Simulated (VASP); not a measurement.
# VAu4 (I4/m) in VASP: reference runs

Aim: a first look at VAu4 with PBE, on the cell as given.

Everything below comes from runs of VASP 6.6.1. Logs are shortened: lines on timing, memory, paths and dates and some standing lists are left out, and cuts for length are marked.

### 1 The structure

The structure is tetragonal, space group I4/m (No. 87). The conventional cell has a = 6.491 Å, b = 6.491 Å, c = 4.030 Å, α = 90.00°, β = 90.00°, γ = 90.00°. Au (site symmetry m) has 9 Au at 2.83 to 2.98 Å and 3 V at 2.86 to 2.90 Å as nearest neighbours. Around V (site symmetry 4/m) lie 12 Au at 2.86 to 2.90 Å.

The cell is a database's computed one.

### 2 Single point, PBE, collinear spin, ferromagnetic start

Contents of INCAR:

```
PREC = Accurate
ENCUT = 520
EDIFF = 1E-7
ISMEAR = -1
SIGMA = 0.05
LREAL = F
LASPH = T
NELM = 120
ALGO = Normal
ISIF = 2
LWAVE = F
LCHARG = F
ISPIN = 2
MAGMOM = 0 0 0 0 2
LORBIT = 11
LMAXMIX = 4
GGA = PE
NBANDS = 40
```

Contents of KPOINTS:

```
regular mesh
0
Gamma
  8 8 8
```

Contents of POSCAR:

```
VAu4
1.0
   -3.2455251747      3.2455251747      2.0150280200
    3.2455251747     -3.2455251747      2.0150280200
    3.2455251747      3.2455251747     -2.0150280200
Au V
4 1
Direct
    0.2047435500      0.6034164200      0.8081599700
    0.7952564500      0.3965835800      0.1918400300
    0.6034164200      0.7952564500      0.3986728700
    0.3965835800      0.2047435500      0.6013271300
    0.0000000000      0.0000000000      0.0000000000
```

Potentials or basis: VASP PAW PBE potentials, release 64 (Au, V_sv).

Command:

```sh
cat potpaw_PBE.64/Au/POTCAR potpaw_PBE.64/V_sv/POTCAR > POTCAR
mpirun -np 1 vasp_std > vasp.out
```

OUTCAR:

```text
PREC = Accurate
   ENCUT = 520
   EDIFF = 1E-7
   ISMEAR = -1
   LREAL = F
   LASPH = T
   NELM = 120
   ISIF = 2
   ISPIN = 2
   LORBIT = 11
   GGA = PE

 ion  position               nearest neighbor table
   1  0.205  0.603  0.808-   2 2.83   2 2.83   5 2.86   5 2.86   4 2.87   3 2.87   5 2.90   3 2.91
                             4 2.91   3 2.91   4 2.91   2 2.98
   2  0.795  0.397  0.192-   1 2.83   1 2.83   5 2.86   5 2.86   3 2.87   4 2.87   5 2.90   4 2.91
                             3 2.91   4 2.91   3 2.91   1 2.98
   3  0.603  0.795  0.399-   4 2.83   4 2.83   5 2.86   5 2.86   2 2.87   1 2.87   5 2.90   1 2.91
                             2 2.91   1 2.91   2 2.91   4 2.98
   4  0.397  0.205  0.601-   3 2.83   3 2.83   5 2.86   5 2.86   1 2.87   2 2.87   5 2.90   2 2.91
                             1 2.91   2 2.91   1 2.91   3 2.98
   5  0.000  0.000  0.000-   3 2.86   2 2.86   3 2.86   4 2.86   1 2.86   4 2.86   1 2.86   2 2.86
                             3 2.90   4 2.90   1 2.90   2 2.90

  LATTYP: Found a body centered tetragonal cell.
 ALAT       =     6.4910503494
 C/A-ratio  =     0.6208634694

  Lattice vectors:

 A1 = (  -3.2455251747,   3.2455251747,   2.0150280200)
 A2 = (   3.2455251747,  -3.2455251747,   2.0150280200)
 A3 = (   3.2455251747,   3.2455251747,  -2.0150280200)

Analysis of symmetry for initial positions (statically):
=====================================================================
 Subroutine PRICEL returns:
 Original cell was already a primitive cell.

 Routine SETGRP: Setting up the symmetry group for a
 body centered tetragonal supercell.

 Subroutine GETGRP returns: Found  8 space group operations
 (whereof  8 operations were pure point group operations)
 out of a pool of 16 trial point group operations.

The static configuration has the point symmetry C_4h.

Analysis of symmetry for dynamics (positions and initial velocities):
=====================================================================
 Subroutine PRICEL returns:
 Original cell was already a primitive cell.

 Routine SETGRP: Setting up the symmetry group for a
 body centered tetragonal supercell.

 Subroutine GETGRP returns: Found  8 space group operations
 (whereof  8 operations were pure point group operations)
 out of a pool of 16 trial point group operations.

The dynamic configuration has the point symmetry C_4h.

Analysis of structural, dynamic, and magnetic symmetry:
=====================================================================
 Subroutine PRICEL returns:
 Original cell was already a primitive cell.

 Routine SETGRP: Setting up the symmetry group for a
 body centered tetragonal supercell.

 Subroutine GETGRP returns: Found  8 space group operations
 (whereof  8 operations were pure point group operations)
 out of a pool of 16 trial point group operations.

The overall configuration has the point symmetry C_4h.

 Subroutine INISYM returns: Found  8 space group operations
 (whereof  8 operations are pure point group operations),
 and found     1 'primitive' translations

----------------------------------------------------------------------------------------

                                     Primitive cell

  volume of cell :      84.9007

  direct lattice vectors                    reciprocal lattice vectors
    -3.245525175  3.245525175  2.015028020     0.000000000  0.154058272  0.248135507
     3.245525175 -3.245525175  2.015028020     0.154058272  0.000000000  0.248135507
     3.245525175  3.245525175 -2.015028020     0.154058272  0.154058272  0.000000000

  length of vectors
     5.012704384  5.012704384  5.012704384     0.292070507  0.292070507  0.217871298

  position of ions in fractional coordinates (direct lattice)
     0.204743550  0.603416420  0.808159970
     0.795256450  0.396583580  0.191840030
     0.603416420  0.795256450  0.398672870
     0.396583580  0.204743550  0.601327130
     0.000000000  0.000000000  0.000000000

  ion indices of the primitive-cell ions
   primitive index   ion index
                 1           1
                 2           2
                 3           3
                 4           4
                 5           5

----------------------------------------------------------------------------------------

 KPOINTS: regular mesh

Automatic generation of k-mesh.
 Grid dimensions read from file:
 generate k-points for:    8    8    8

 Generating k-lattice:

  Cartesian coordinates                     Fractional coordinates (reciprocal lattice)
     0.000000000  0.019257284  0.031016938     0.125000000  0.000000000 -0.000000000
     0.019257284  0.000000000  0.031016938     0.000000000  0.125000000 -0.000000000
     0.019257284  0.019257284  0.000000000     0.000000000  0.000000000  0.125000000

  Length of vectors
     0.036508813  0.036508813  0.027233912

  Shift w.r.t. Gamma in fractional coordinates (k-lattice)
     0.000000000  0.000000000  0.000000000

 Subroutine IBZKPT returns following result:
 ===========================================

 Found     78 irreducible k-points:

 Following reciprocal coordinates:
            Coordinates               Weight
  0.000000  0.000000  0.000000      1.000000
  0.125000 -0.000000  0.000000      8.000000
  0.250000 -0.000000  0.000000      8.000000
  0.375000 -0.000000  0.000000      8.000000
  0.500000 -0.000000  0.000000      4.000000
  0.125000  0.125000  0.000000      8.000000
[... 16 lines left out ...]
 -0.375000  0.250000 -0.000000      8.000000
 -0.250000  0.375000  0.000000      8.000000
 [... further k-points ...]
   k-points           NKPTS =     78   k-points in BZ     NKDIM =     78   number of bands    NBANDS=     40
   number of dos      NEDOS =    301   number of ions     NIONS =      5
   total plane-waves  NPLWV =  64000
   dimension x,y,z NGX =    40 NGY =   40 NGZ =   40
   dimension x,y,z NGXF=    80 NGYF=   80 NGZF=   80
   ions per type =               4   1
   NGX,Y,Z   is equivalent  to a cutoff of  13.27, 13.27, 13.27 a.u.
   NGXF,Y,Z  is equivalent  to a cutoff of  26.53, 26.53, 26.53 a.u.
 SYSTEM =  unknown system
   PREC   = accura    normal or accurate (medium, high low for compatibility)
   ISTART =      0    job   : 0-new  1-cont  2-samecut
   ICHARG =      2    charge: 1-file 2-atom 10-const
   ISPIN  =      2    spin polarized calculation?
   LNONCOLLINEAR =      F non collinear calculations
   LSORBIT =      F    spin-orbit coupling
   LASPH  =      T    aspherical Exc in radial PAW
   ENCUT  =  520.0 eV  38.22 Ry    6.18 a.u.   9.32  9.32  9.32*2*pi/ulx,y,z
   NELM   =    120;   NELMIN=  2; NELMDL= -5     # of ELM steps
   EDIFF  = 0.1E-06   stopping-criterion for ELM
   LREAL  =      F    real-space projection
   EDIFFG = 0.1E-05   stopping-criterion for IOM
   NSW    =      0    number of steps for IOM
   IBRION =     -1    ionic relax: 0-MD 1-quasi-New 2-CG
   NFREE  =      0    steps in history (QN), initial steepest desc. (CG)
   ISIF   =      2    stress and relaxation
   ISYM   =      2    0-nonsym 1-usesym 2-fastsym
   POTIM  = 0.5000    time-step for ionic-motion
   TEBEG  =    0.0;   TEEND  =   0.0 temperature during run
   PSTRESS=    0.0 pullay stress
   NELECT =      57.0000    total number of electrons
   NUPDOWN=      -1.0000    fix difference up-down
   EMIN   =  10.00;   EMAX   =-10.00  energy-range for DOS
   EFERMI =   0.00;   METHOD = LEGACY
   ISMEAR =    -1;   SIGMA  =   0.05  broadening in eV -4-tet -1-fermi 0-gaus
   EFERMI_NEDOS =   21; number of points for ismear=-14 and -15
   IALGO  =     38    algorithm
   IMIX   =      4    mixing-type and parameters
     AMIX     =   0.40;   BMIX     =  1.00
     AMIX_MAG =   1.60;   BMIX_MAG =  1.00
  volume/ion in A,a.u.               =      16.98       114.59
  Fermi-wavevector in a.u.,A,eV,Ry     =   1.433495  2.708912 27.958709  2.054907
  Thomas-Fermi vector in A             =   2.553007
   LORBIT       =     11    0 simple, 1 ext, 2 COOP (PROOUT), +10 PAW based schemes
   GGA     = PE    functional components
   LHFCALC =     F    Hartree Fock is set to
   AEXX    =    0.0000 exact exchange contribution
   IVDW    =     0    specifies the selected vdW correction
   LEPSILON=     F    determine dielectric tensor
   LRPA    =     F    only Hartree local field effects (RPA)
 spin polarized calculation
  energy-cutoff  :      520.00
  volume of cell :       84.90
 maximum number of plane-waves:      2307
 NGX is ok and might be reduce to    40
   NGX = 19   NGY = 19   NGZ = 19

 number of electron      57.0000005 magnetization       1.9336912

 Free energy of the ion-electron system (eV)
  ---------------------------------------------------
  ext. energy  EPLUGINS =         0.00000000
  ---------------------------------------------------
  free energy    TOTEN  =       -21.92655386 eV

  energy without entropy =      -21.89203743  energy(sigma->0) =      -21.90929564

 E-fermi :   9.3681     XC(G=0): -12.5171

 val. band max:        9.3624339464   @ k =  -0.1250   0.2500   0.0000
 cond. band min:       9.3727930909   @ k =  -0.3750  -0.3750   0.2500
 fundamental gap:      0.0103591445
 Fermi energy:         9.3681057440

 spin component 1

 k-point     1 :       0.0000    0.0000    0.0000
  band No.  band energies     occupation
      1     -55.9032      1.00000
      2     -29.7543      1.00000
      3     -29.7543      1.00000
      4     -29.7288      1.00000
      5      -0.2150      1.00000
      6       3.2803      1.00000
[... 32 lines left out ...]
     39      17.3549      0.00000
     40      17.9350      0.00000

 k-point     2 :       0.1250   -0.0000    0.0000
  band No.  band energies     occupation
      1     -55.9031      1.00000
      2     -29.7543      1.00000
      3     -29.7543      1.00000
      4     -29.7296      1.00000
      5       0.0341      1.00000
      6       3.1592      1.00000
[... 935 lines left out ...]
     39      18.3095      0.00000
     40      18.5348      0.00000

 k-point    24 :      -0.2500    0.3750    0.0000
  band No.  band energies     occupation
      1     -55.9031      1.00000
      2     -29.7549      1.00000
      3     -29.7542      1.00000
      4     -29.7295      1.00000
      5       0.7939      1.00000
      6       2.7083      1.00000
[... 32 lines left out ...]
     39      17.7352      0.00000
     40      18.9817      0.00000

 [... further k-points ...]

 spin component 2

 k-point     1 :       0.0000    0.0000    0.0000
  band No.  band energies     occupation
      1     -54.0540      1.00000
      2     -27.9175      1.00000
      3     -27.9175      1.00000
      4     -27.9151      1.00000
      5      -0.1571      1.00000
      6       3.2849      1.00000
[... 32 lines left out ...]
     39      17.5435      0.00000
     40      17.9256      0.00000

 k-point     2 :       0.1250   -0.0000    0.0000
  band No.  band energies     occupation
      1     -54.0540      1.00000
      2     -27.9175      1.00000
      3     -27.9174      1.00000
      4     -27.9160      1.00000
      5       0.0903      1.00000
      6       3.1831      1.00000
[... 935 lines left out ...]
     39      18.4861      0.00000
     40      18.8685      0.00000

 k-point    24 :      -0.2500    0.3750    0.0000
  band No.  band energies     occupation
      1     -54.0539      1.00000
      2     -27.9182      1.00000
      3     -27.9173      1.00000
      4     -27.9158      1.00000
      5       0.8409      1.00000
      6       2.7366      1.00000
[... 32 lines left out ...]
     39      17.9603      0.00000
     40      19.2335      0.00000

 [... further k-points ...]

------------------------ aborting loop because EDIFF is reached ----------------------------------------

  FORCE on cell =-STRESS in cart. coord.  units (eV):
  Direction    XX          YY          ZZ          XY          YZ          ZX
  --------------------------------------------------------------------------------------
  -------------------------------------------------------------------------------------
  Total        0.8277847      0.8277847      0.8346080      0.0000007      0.0000000      0.0000000
  in kB       15.6212914     15.6212914     15.7500556      0.0000130      0.0000000      0.0000000
  external PRESSURE =      15.6642128 kB  Pullay stress =       0.0000000 kB

 VOLUME and BASIS-vectors are now :
 -----------------------------------------------------------------------------
  energy-cutoff  :      520.00
  volume of cell :       84.90
      direct lattice vectors                 reciprocal lattice vectors
    -3.245525175  3.245525175  2.015028020     0.000000000  0.154058272  0.248135507
     3.245525175 -3.245525175  2.015028020     0.154058272  0.000000000  0.248135507
     3.245525175  3.245525175 -2.015028020     0.154058272  0.154058272  0.000000000

 POSITION                                       TOTAL-FORCE (eV/Angst)
 -----------------------------------------------------------------------------------
      3.91681      1.32900      0.00000         0.019452      0.058625      0.000000
     -0.67128      1.91652      2.01503        -0.019452     -0.058625     -0.000000
      1.91652      0.67128      2.01503        -0.058625      0.019452      0.000000
      1.32900      2.57424      0.00000         0.058625     -0.019452     -0.000000
      0.00000      0.00000      0.00000         0.000000     -0.000000     -0.000000
 -----------------------------------------------------------------------------------
    total drift:                                0.000000     -0.000000     -0.000000

  FREE ENERGIE OF THE ION-ELECTRON SYSTEM (eV)
  ---------------------------------------------------
  free  energy   TOTEN  =       -21.9265538569 eV

  energy  without entropy=      -21.8920374261  energy(sigma->0) =      -21.90929564

 total charge

# of ion       s       p       d       tot
------------------------------------------
    1        0.597   0.392   8.698   9.687
    2        0.597   0.392   8.698   9.687
    3        0.597   0.392   8.698   9.687
    4        0.597   0.392   8.698   9.687
    5        2.197   6.123   2.951  11.271
--------------------------------------------------
tot          4.583   7.692  37.745  50.021

 magnetization (x)

# of ion       s       p       d       tot
------------------------------------------
    1       -0.013  -0.006   0.009  -0.010
    2       -0.013  -0.006   0.009  -0.010
    3       -0.013  -0.006   0.009  -0.010
    4       -0.013  -0.006   0.009  -0.010
    5        0.016   0.011   1.808   1.834
--------------------------------------------------
tot         -0.038  -0.014   1.845   1.793
```

It took 8.7 min on 1 thread of Intel Xeon 6975P-C (Granite Rapids), shared host; peak memory 0.54 GiB.

What came out:

| Quantity | Value |
| --- | --- |
| Free energy | -21.9266 eV |
| Pressure | 1.6 GPa |
| Largest force | 0.062 eV/Å |
| Band gap on the k mesh | none (metal or under the smearing width) |
| Net moment | 1.93 μB per cell |
| Site moments | Au -0.01; V +1.83 μB |
| Valence electrons inside the program's atomic spheres | Au 9.69; V 11.27 |

Forces in eV/Å, atoms in the order of the input:
```
Au   0.019  0.059  0.000
Au  -0.019 -0.059  0.000
Au  -0.059  0.019  0.000
Au   0.059 -0.019  0.000
V    0.000  0.000  0.000
```

The run has no spin-orbit coupling, so splittings on Au are missing.
